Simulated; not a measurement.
# A single-point run on Ge

Aim: for Ge, a crystal from a database, its volume scaled a little, find gap or metal, charges, bonding, and the stress on the cell. The atoms and the cell stay fixed.

Computed, not measured: unnamed code, DFT, r2SCAN, no spin polarisation, plane waves, PAW.

**What was measured.**

The values are for bulk germanium in the cubic diamond structure (Fd-3m); all but the Raman line are taken from reference works and serve as general guides rather than fine tests. The room-temperature lattice constant is 0.5658 nm [5] and the density at 298 K is 5.3234 g/cm³ [6]; the two agree to within 0.1%. At room temperature the linear thermal expansion coefficient is 5.8 × 10⁻⁶ /K and the specific heat is 0.31 J/(g K) [7]. The room-temperature elastic constants are C11 = 1.289, C12 = 0.483 and C44 = 0.671, in units of 10¹² dyn/cm² [3]. Coherent inelastic neutron scattering at room temperature puts the zone-centre optical phonon at 9.02 ± 0.02 THz [1]. Micro-Raman scattering with 488 nm excitation gives 301 cm⁻¹ for the same mode in a bulk reference sample [8], which agrees within the neutron uncertainty. At X the neutron frequencies are 2.38 ± 0.02 THz (TA), 7.14 ± 0.02 THz (the degenerate LA/LO mode) and 8.17 ± 0.03 THz (TO) [1]. At L they are 1.87 ± 0.02 THz (TA), 6.63 ± 0.04 THz (LA), 7.27 ± 0.02 THz (the optical mode of L1 symmetry) and 8.55 ± 0.03 THz (TO) [1].

The fundamental gap is indirect, from Γ8 to L6, and magnetotransmission at 1.5 K gives 0.744 ± 0.001 eV [4]. The 1S indirect exciton, measured at 2.1 and 5.1 K, lies at 0.74046 ± 0.00003 eV [4], lower by the exciton binding energy of roughly 4 meV, so it is not itself the band gap. The direct gap at Γ, from magnetoabsorption, is 0.898 ± 0.001 eV at 1.5 K and 0.805 ± 0.001 eV at 293 K [4], a fall of 0.093 eV on warming. Electroreflectance at 10 K gives a valence-band spin-orbit splitting of 0.297 eV [4]. A static calculation without spin-orbit coupling misses the rise of the valence-band top by a third of this splitting, about 0.1 eV, as well as the zero-point lowering of the gaps, and both omissions make its gaps larger. The pressure coefficients are 5 × 10⁻⁶ eV cm²/kgf for the indirect gap and 12 × 10⁻⁶ eV cm²/kgf for the direct gap [9], or about 0.05 and 0.12 eV/GPa. The static dielectric constant at room temperature is 16.0 [7].

Cyclotron and magnetophonon resonance over 30–100 K give electron masses at the L minimum of 0.0807 ± 0.0008 m0 (transverse) and 1.57 ± 0.03 m0 (longitudinal) [2]. At 30 K the electron mass at Γ is 0.0380 ± 0.0005 m0 from piezomagnetoreflectance, and the split-off hole mass is 0.095 ± 0.007 m0 from piezomagnetoabsorption [2]. Cyclotron resonance at 4 K, with the field along [100], [110] and [111] in turn, gives heavy-hole masses of 0.284 ± 0.001, 0.352 ± 0.004 and 0.376 ± 0.001 m0, and light-hole masses of 0.0438 ± 0.0003, 0.0430 ± 0.0003 and 0.0426 ± 0.0002 m0 [2]. These hole masses describe orbits around the field direction, not the band curvature along it.

Sources

[1] a printed reference work, on heat capacities and phonon frequencies of group IV semiconductors
[2] a printed reference work, on effective masses and transport in group IV semiconductors
[3] a printed reference work, on silicon and semiconductor properties for mechanical sensors
[4] a printed reference work, on band gaps and excitons of Group IV semiconductors
[5] a printed reference work, on introduction to compound semiconductors and their properties
[6] a printed reference work, on unit conversions and silicon and germanium properties
[7] a printed reference work, on semiconductor property tables for germanium, silicon, gallium arsenide
[8] "Defect-free high Sn-content GeSn on insulator grown by rapid melting growth" (2016, doi:10.1038/srep38386)
[9] a printed reference work, on pressure dependence of semiconductor energy gaps

The values used for the comparison:

“Temperature-dependent photoluminescence in Ge: experiment and theory”, 2020, arxiv:2003.00143 reports, for a bulk crystal of Ge at 0 K: band gap 0.744 eV (indirect).

The results are compared with them further down.

### 1 The structure

Symmetry: Fd-3m, No. 227, cubic system. Conventional cell: a = 5.589 Å, b = 5.589 Å, c = 5.589 Å, α = 90.00°, β = 90.00°, γ = 90.00°. Around Ge (site symmetry -43m) lie 4 Ge at 2.42 Å.

Structure file:

```
Ge
1.0
     0.00000    2.79432    2.79432
     2.79432    0.00000    2.79432
     2.79432    2.79432    0.00000
Ge
2
Direct
  0.00000 0.00000 0.00000
  0.25000 0.25000 0.25000
```

The run starts from a saved solution of this cell (checkpoint.read), perhaps found on another mesh.

### 2 The run

Input file input.yaml:

```yaml
crystal:
  lattice:
    - [0.0, 2.79431562, 2.79431562]
    - [2.79431562, 0.0, 2.79431562]
    - [2.79431562, 2.79431562, 0.0]
  atoms:
    - { symbol: Ge, position: [0.0, 0.0, 0.0] }
    - { symbol: Ge, position: [0.25, 0.25, 0.25] }
  symmetry: { tolerance: 0.0003 }
kpoints:
  mp_grid: { grid: [8, 8, 8], shift: [0, 0, 0] }
  band_path:
    path:
      - [0.0, 0.0, 0.0]
      - [0.5, 0.0, 0.5]
      - [0.625, 0.25, 0.625]
      - [0.375, 0.375, 0.75]
      - [0.0, 0.0, 0.0]
      - [0.5, 0.5, 0.5]
      - [0.5, 0.25, 0.75]
      - [0.5, 0.0, 0.5]
    npoints: 20
magnetization:
  spin_polarized: false
scf:
  occupations: { method: gaussian, width: 0.1391 }
  lower_state_search: "off"
  max_iter: 200
hamiltonian:
  pseudopotentials: { kind: paw }
  xc: r2scan
basis:
  ecutwfc: 500
  fft_grid_basis: typed
output:
  forces: true
  stress: true
  eigenvalues: true
  bader: true
  populations: true
  elf: true
  write_potential: true
  volumetric_format: npy
  dos:
    e_range: [-12, 8]
    de: 0.05
    projected: { site_lists: { Ge: [Ge] } }
  write_density: true
checkpoint:
  read: saved_state
```

On the command line:

```sh
$ dft run input.yaml --threads 1 --pin off --max-ram 2560MiB --backend cpu --events-out ev --progress --plain --runs-dir out
```

Standard output:

```text
Warning: RAYON_NUM_THREADS=1 ignored (pool sized by the plan → 1); use --threads N
Engine: dft, aarch64-unknown-linux-gnu
Pseudopotentials: kind: paw
Pseudopotential: Ge, paw, valence charge 14, recommended cutoff 500 eV (meta_gga), Ge.paw
Functional definition: r2SCAN
  parameter k0 = 0.174
  parameter k1 = 0.065
  parameter a1 = 4.9479
  exchange = r2scan_x(k0 = k0, k1 = k1, a1 = a1)
  correlation = r2scan_c
Crystal: 2 atoms, lattice volume = 43.637 Å³
Basis set: ecut = 500 eV, 1067 PW (Γ), exchange–correlation on 120×120×120 points (64 copies of the dense FFT grid, shifted against one another)
Bands: 18, of which v1, the nominal top of the filled ones, is band 14 counted from 1 (13 counted from 0)
Symmetry: 48 space group operations
Space group: Fd-3m (ITA 227), of the structure as read, at distance tolerance 1.1e-3 Å
k-points: 29 of 512
Non-local potential: Ge, projectors of the file, l = 0: 2, l = 1: 2, l = 2: 3, l = 3: 1
PAW form: soft (Blöchl's): semilocal exchange-correlation on the pseudo side does not see the compensation charge
PAW frozen core: Ge, regenerated for the run's functional (the file was generated under x = pbe(κ = 0.804, μ = 0.2195149727645171), c = pbe(β = 0.06672455060314922))
PAW one-centre angular grid: Ge, 590 points (default); XC on 160 Gauss nodes
Initial density: read from a saved state, or passed on in memory by an earlier SCF of this step, an earlier step, the calling program or the single point that the run made first
Initial wavefunctions: pseudopotential atomic-orbital guess
Functional: x = r2scan, c = r2scan; τ floored in thin density (d = 2e-4 eV/Å³)
iter 1 solved again at ethr=8.35e-7 eV; its pass at ethr=3.10e-3 eV (dr2=2.34e-4 eV) is discarded
SCF iter   1: F=-8605.783382 eV  HF=-8605.783181 eV  |F-HF|=2.01e-4  |Δ(HF+E_count)|=         —  Δρ=9.66e-4  dr2=1.91e-4  dr2_τ=2.21e-4  ethr=8.35e-7  ⟨swp⟩=2.4  Hψ=3687  notcnv=0
preconditioner: auto → none  [insulator: Δε(μ)=0.594 eV  Ē_g=24.452 eV  σ=0.139 eV  W_gap=1.00  n_scr=14 (ndim 8)  ℏωp=29.7 eV  f_vac=0.059  D(μ)=0.00/eV (n_scr^D=0)  ε∞_Penn≈2.5]
SCF iter   2: F=-8605.783414 eV  HF=-8605.783260 eV  |F-HF|=1.54e-4  |Δ(HF+E_count)|=   7.87e-5  Δρ=4.83e-4  dr2=4.31e-5  dr2_τ=1.80e-6  ethr=6.81e-7  ⟨swp⟩=2.0  Hψ=754  notcnv=0
SCF iter   3: F=-8605.783427 eV  HF=-8605.783426 eV  |F-HF|=7.67e-7  |Δ(HF+E_count)|=   1.67e-4  Δρ=4.42e-5  dr2=6.88e-7  dr2_τ=4.03e-8  ethr=1.54e-7  ⟨swp⟩=2.0  Hψ=639  notcnv=0
SCF iter   4: F=-8605.783428 eV  HF=-8605.783428 eV  |F-HF|=3.98e-7  |Δ(HF+E_count)|=   1.24e-6  Δρ=1.81e-5  dr2=6.22e-8  dr2_τ=4.95e-9  ethr=3.57e-10  ⟨swp⟩=9.1  Hψ=3645  notcnv=0
SCF 1 converged in 4 iterations: F = -8605.783428 eV  dr2 = 6.22e-8
NSCF: frozen V_eff on 141 k-points
SCF converged after 4 iterations
Free energy (F): -8605.783428 eV
Harris-Foulkes:  -8605.783428 eV  (|F-HF|=3.98e-7)
Internal energy: -8605.783416 eV  (E = F + TS)
E sigma→0 (E₀):  -8605.783422 eV
Entropy (-TS):   -0.000011 eV (-0.006 meV/atom)
Fermi energy:    9.174124 eV
--- Per-component energies (eV) ---
  E_band       = -305.489060
  E_kinetic    = 223.369120
  E_local      = -4891.005708  (includes V_loc(G=0)·N_el)
  E_nonlocal   = 840.639889
  E_hartree    = 2151.300506
  E_xc         = -138.886693
  E_vxc        = -136.743612  (∫ρ·V_xc dr)
  E_paw        = -4068.626865  (= ΣΔE_a)
  E_vpaw       = -651.988088  (= ΣTr[D̂ρ^β])
  E_aug_tail   = 0.000024  (compensation charges beyond the density's cutoff)
  E_vtau       = 7.642653  (kinetic-family band-sum trace: ∫τ·v_τ [+ j·A + Jᵃ·Aᵃ] dr)
  E_ewald      = -2720.402159
  E_core_change = -2.171532  (= ΣΔE_core)
  E_smearing   = -0.000011  (= −TS)
  E_closure    = -0.000000  (closes the sum)
  Σ components = -8605.783428   (vs F -8605.783428, Δ=0.00e0)
--- Forces (eV/Å), atoms counted from 1 ---
  atom   1  Ge     0.00000000     0.00000000    -0.00000000
  atom   2  Ge     0.00000000     0.00000000     0.00000000
  max |Σ_I F_I| component: 1.85e-17 eV/Å
--- Stress (GPa, compression-positive) ---
        3.608123       0.000000       0.000000
        0.000000       3.608123      -0.000000
        0.000000      -0.000000       3.608123
  P = ⅓ Tr σ = 3.6081 GPa (36.081 kbar)
--- Band table (eV; the first three rows and the last of 29) ---
  k-point 0: bands = ["-16.5904", "-16.5904", "-16.5904", "-16.5479", "-16.5479", "-16.3060", "-16.3060", "-16.3060", "-16.2829", "-16.2829", "-4.7145", "8.8823", "8.8823", "8.8823", "9.6915", "11.6213", "11.6213", "11.6213"]
  k-point 1: bands = ["-16.5998", "-16.5998", "-16.5876", "-16.5345", "-16.5345", "-16.3172", "-16.3172", "-16.3094", "-16.2738", "-16.2738", "-4.5076", "6.5820", "8.5125", "8.5125", "10.4051", "12.1142", "12.1142", "12.8189"]
  k-point 2: bands = ["-16.6113", "-16.6113", "-16.5806", "-16.5143", "-16.5143", "-16.3315", "-16.3315", "-16.3177", "-16.2634", "-16.2634", "-3.9063", "3.9938", "7.9115", "7.9115", "9.9807", "12.7995", "12.7995", "15.2296"]
  k-point 28: bands = ["-16.6452", "-16.6452", "-16.4820", "-16.4820", "-16.4223", "-16.4223", "-16.3847", "-16.3847", "-16.2260", "-16.2260", "-0.3630", "-0.3630", "4.6439", "4.6439", "13.7405", "13.7405", "13.9735", "13.9735"]
--- Löwdin populations: 2 sites ---
  site symbol       q [e]
     0     Ge     13.9783
     1     Ge     13.9783
  spilling = 0.001551 (of n_electrons = 28.000000)
--- Bader charges: 2 sites ---
  site symbol  charge [e]  shift [e]
     0     Ge      0.0000     0.0000
     1     Ge      0.0000     0.0000
  estimated error of the sums over rays = 8.1e-5 e
```

Run time: 34 s. Hardware: 1 thread of Arm Neoverse V1, shared host; peak memory 0.42 GiB.

### 3 Forces and stress

All forces vanish by the symmetry of the sites.

Diagonalising the stress gives 3.61, 3.61, 3.61 GPa, so P = 3.61 GPa (positive in compression).

### 4 Bands along the path

bands.tsv at the labelled points (eV, zero at the valence-band top on the mesh):

```
point  band 12  band 13  band 14  band 15  band 16  band 17
    Γ     0.00     0.00     0.00     0.81     2.74     2.74
    X    -9.36    -3.36    -3.36     0.94     0.94    10.45
    U    -8.72    -4.70    -2.88     1.38     4.51     7.99
    K    -8.72    -4.70    -2.88     1.38     4.51     7.99
    Γ     0.00     0.00     0.00     0.81     2.74     2.74
    L    -8.05    -1.54    -1.54     0.59     4.02     4.02
    W    -9.25    -4.24    -4.24     4.86     4.86     5.09
    X    -9.36    -3.36    -3.36     0.94     0.94    10.45
```

The same bands between the corners:

```
distance (1/Å)  band 14  band 15
          0.00     0.00     0.81
          0.34    -1.24     1.90
          0.67    -2.63     0.94
          1.01    -3.32     0.78
          1.20    -3.34     0.95
          1.32    -3.24     1.05
          1.44    -3.05     1.23
          1.59    -2.91     1.55
          1.80    -3.38     3.18
          2.00    -3.22     2.50
          2.21    -2.88     1.38
          2.57    -1.79     2.25
          2.93    -0.62     2.32
          3.28    -0.04     1.43
          3.60    -0.25     1.54
          3.89    -0.97     1.10
          4.18    -1.45     0.68
          4.46    -1.59     0.84
          4.69    -2.20     2.39
          4.93    -3.26     3.59
          5.17    -4.24     4.86
          5.34    -4.09     3.20
          5.51    -3.71     1.78
          5.68    -3.39     0.99
```

### 5 Density of states

Counts of states in windows (eV from the Fermi level; tetrahedra), total and projected:

```csv
from,to,total,Ge s,Ge p
-4.5,-4.0,0.55,0.04,0.50
-4.0,-3.5,0.59,0.04,0.55
-3.5,-3.0,0.72,0.03,0.68
-3.0,-2.5,0.64,0.03,0.60
-2.5,-2.0,0.58,0.01,0.56
-2.0,-1.5,0.40,0.01,0.39
-1.5,-1.0,0.18,0.00,0.17
-1.0,-0.5,0.08,0.00,0.08
-0.5,0.0,0.00,0.00,0.00
0.0,0.5,0.00,0.00,0.00
0.5,1.0,0.11,0.04,0.06
1.0,1.5,0.37,0.13,0.22
1.5,2.0,0.84,0.26,0.52
```

On the mesh the valence top lies at -0.29 eV and the conduction bottom at 0.30 eV on this scale. The bands computed are complete only to about 2.5 eV above the Fermi level.

### 6 Atomic charges

By element, from the tables in the log (a charge is positive for electrons lost): Löwdin charges also hold the electrons that the projection spills.

```csv
element,atoms,Bader charge (e),Bader volume (Å³),Löwdin charge (e)
Ge,2,0.00,21.8,+0.02
```

### 7 Real-space fields

Maps in the plane spanned by b and c at height 0.250 along a (axes of the input's cell), one cell: b runs left to right (12 points from zero), c bottom to top (12 points), 60° apart. Inside the augmentation spheres the fields are the smooth ones.

Valence density. Ten steps from '0' (0.03 e/Å³) to '9' (56.60 e/Å³), finer at the low end (step k begins (100^(k/10) - 1)/99 of the way up):
```
110000000111
110000000011
110000000001
110000000000
111000000000
111100000000
123210000000
137731000000
127972100000
113773110000
111232111111
111111111111
```

ELF. Values, 12 rows by 12 columns:
```
0.37 0.47 0.65 0.62 0.47 0.40 0.47 0.62 0.65 0.47 0.37 0.34
0.37 0.39 0.49 0.49 0.40 0.32 0.32 0.40 0.49 0.49 0.39 0.37
0.47 0.47 0.49 0.41 0.25 0.15 0.12 0.15 0.25 0.41 0.49 0.47
0.70 0.70 0.65 0.49 0.25 0.09 0.04 0.04 0.09 0.25 0.49 0.65
0.70 0.71 0.70 0.62 0.40 0.15 0.04 0.02 0.04 0.15 0.40 0.62
0.47 0.46 0.46 0.47 0.47 0.32 0.12 0.04 0.04 0.12 0.32 0.47
0.37 0.27 0.18 0.27 0.37 0.40 0.32 0.15 0.09 0.15 0.32 0.40
0.37 0.17 0.02 0.02 0.17 0.37 0.47 0.40 0.25 0.25 0.40 0.47
0.47 0.27 0.02 0.04 0.02 0.27 0.47 0.62 0.49 0.41 0.49 0.62
0.70 0.46 0.18 0.02 0.02 0.18 0.46 0.70 0.65 0.49 0.49 0.65
0.70 0.71 0.46 0.27 0.17 0.27 0.46 0.71 0.70 0.47 0.39 0.47
0.47 0.70 0.70 0.47 0.37 0.37 0.47 0.70 0.70 0.47 0.37 0.37
```

Atoms within 0.2 Å of the plane, in fractions of b and c: Ge at (0.25, 0.25).

At the density minimum on some short contacts:

| contact | length (Å) | minimum at (fraction) | density (e/Å³) | ELF |
| --- | --- | --- | --- | --- |
| Ge1–Ge2 | 2.420 | 0.50 | 0.541 | 0.79 |

### 8 Outcome

| quantity | value |
| --- | --- |
| largest force | 0.000 eV/Å |
| pressure | 3.6 GPa |
| gap (mesh and path) | 0.59 eV, indirect |
| least direct gap | 0.81 eV |

In words: There is a gap of 0.59 eV, with the least direct gap at 0.81 eV; within 0.7 eV of the edges the states project mainly on Ge p (99 %) below and Ge p (54 %) and Ge s (39 %) above. A semilocal functional usually gives too small a gap. At 3.6 GPa the cell is compressed and would expand. At the density minimum between Ge and Ge (2.42 Å) the ELF is 0.79 and the density 0.54 e/Å³, a shared, covalent-like contact.

Measured gap of Ge: 0.744 eV (indirect; 0 K; “Temperature-dependent photoluminescence in Ge: experiment and theory”, 2020, arxiv:2003.00143). This calculation gives 0.59 eV (-20.3 %). 2 values of this kind are on record (0.666 to 0.744 eV); this one was drawn at random. The calculation is for zero temperature, without spin-orbit coupling, at a pressure of 3.6 GPa, and reads a Kohn-Sham gap on the points sampled.
